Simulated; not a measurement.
# BrF₃: competing structures

Method: DFT PBE, scalar-relativistic, plane waves, PAW. All cells share a 420 eV cutoff and Γ-centred k meshes spaced at most 0.3 Å⁻¹ (0.19 for metals, 2π included).

Temperature and zero-point effects are left out. Only the structures computed here compete, so a lower one can exist. The k mesh leaves about 4 meV/atom of noise in metals. No dispersion correction is applied, so the spacing between layers, chains or molecules is poorly fixed, and with it the volume and density (BrF3 Cmc2_1). No run is spin-polarised.

```
#        started from       space group  atoms  V (Å³/atom)  ΔE (meV/atom)  gap on mesh (eV)
1       database cell   Cmc2_1 (No. 36)      8         20.5              0              2.24
2           ReO3 type   Pm-3m (No. 221)      4         19.5            350              0.00
3  TiAl3 (D0_22) type  I4/mmm (No. 139)      4         11.4           1026              0.00
4   Cu3Au (L1_2) type   Pm-3m (No. 221)      4         11.2           1042              0.00
```

The lowest structure: Space group Cmc2_1 (No. 36), orthorhombic, a = 6.268 Å, b = 8.648 Å, c = 6.043 Å. Br has 2 F at 1.80–1.81 Å and 2 F at 2.08–2.15 Å; F on Wyckoff site a (2 atoms of the primitive cell) has 1 Br at 1.81 Å; F on Wyckoff site a (2 atoms of the primitive cell) has 2 Br at 2.08–2.15 Å; around F on Wyckoff site a (2 atoms of the primitive cell) lie 1 Br at 1.80 Å. Its energy against the elements is -0.911 eV/atom. The zero of energy is the lowest elemental structures computed at the same level (F₂ as a molecule); no fitted shifts are applied.

Space group Cmc2_1 (No. 36). a = 6.268 Å, b = 8.648 Å, c = 6.043 Å, α = 90.00°, β = 90.00°, γ = 90.00°
```json
{"atom": "Br", "site": "4a", "symmetry": "m..", "x": "0.5000", "y": "0.1578", "z": "0.9305"}
{"atom": "F", "site": "4a", "symmetry": "m..", "x": "0.5000", "y": "0.3370", "z": "0.0844"}
{"atom": "F", "site": "4a", "symmetry": "m..", "x": "0.5000", "y": "0.9533", "z": "0.7488"}
{"atom": "F", "site": "4a", "symmetry": "m..", "x": "0.5000", "y": "0.2639", "z": "0.6743"}
```

The second: Space group Pm-3m (No. 221), cubic, a = 4.270 Å. Br has 6 F at 2.14 Å; F is coordinated by 2 Br at 2.14 Å.

Run times: 10 of the runs behind this (inputs of 2 to 8 atoms) took 3.8 to 83 s of wall time each (median 16 s), on one thread of various Arm Neoverse and Intel Xeon processors (where recorded). For example: PBE cell relaxation (7 runs, 4 to 8 atoms), 9.9 to 83 s each; PBE relaxation (2 atoms), 25 s. Launch command of the longest: `dft run input.yaml --threads 1 --pin off --max-ram 2560MiB --backend cpu --events-out ev --progress --plain --runs-dir out`. The times give a sense of scale, and aren't a controlled comparison. Some hosts were shared with other jobs. The program was a development build.
